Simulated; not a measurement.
**Compressing ZnCl₂: a fit and a missing row**

ZnCl₂, I-42d, a = 5.853 Å, c = 10.104 Å. The structure is a COD entry; whether it is the stable form wasn't checked. The program: PBE, PAW, 420 eV, Γ-centred 6×6×6 mesh on 6 atoms, Gaussian smearing 0.02 eV; no spin polarisation. Shape and atoms are relaxed at each volume; pressure is positive in compression.

```
V (Å³/atom) P (GPa)
     26.246        ?
     27.111     0.49
     27.976     0.30
     28.842     0.03
     29.707    -0.10
     30.572    -0.26
```

Q: Take V0 = 28.842 Å³/atom, count pressures from its P0 = 0.03 GPa, fit the third-order Birch–Murnaghan form to the other rows, and predict the missing pressure.

A: With the Eulerian strain f = ½[(V0/V)^(2/3) − 1] and y = (P − P0)/[3f(1 + 2f)^(5/2)], the form is the line y = B0 + 1.5 B0 (B0′ − 4) f. Rows (f, y): 0.02106, 6.57; 0.01027, 8.33; -0.00975, 4.67; -0.01905, 5.59. Means f = 0.0006325, y = 6.2900; Σ(Δf)² = 0.001005, ΣΔfΔy = 0.05598; the slope is their ratio. y = 6.255 + 55.68 f GPa, so B0 = 6.3 GPa and B0′ = 4 + 2 × (55.68)/(3 × 6.255) = 9.93. At V = 26.246, f = 0.03245, y = 8.062 and P = 0.95 GPa. The run gave 0.86 GPa, so the fit is 0.09 GPa too high, 8 % of the span of the series, against an rms of 0.04 GPa on the fitted rows. The row lies outside the fitted range. A fourth-order term fitted to the same rows gives P = 0.78 GPa at this row's volume (the line 0.95, the run 0.86), no gain. A B0′ outside 2 to 8 is unusual except in layered or molecular crystals, and here it hangs on few rows.

Wall time of the runs with 6 atoms in the input, where recorded: PBE cell relaxation, 6.3 s on 4 threads of Intel Xeon Platinum 8259CL (Skylake/Cascade Lake); PBE fixed-volume relaxation (5 runs), 64 s to 2.4 min each on one thread (processor not recorded). This isn't a like-for-like benchmark. Some hosts were shared with other jobs. The program was a development build.
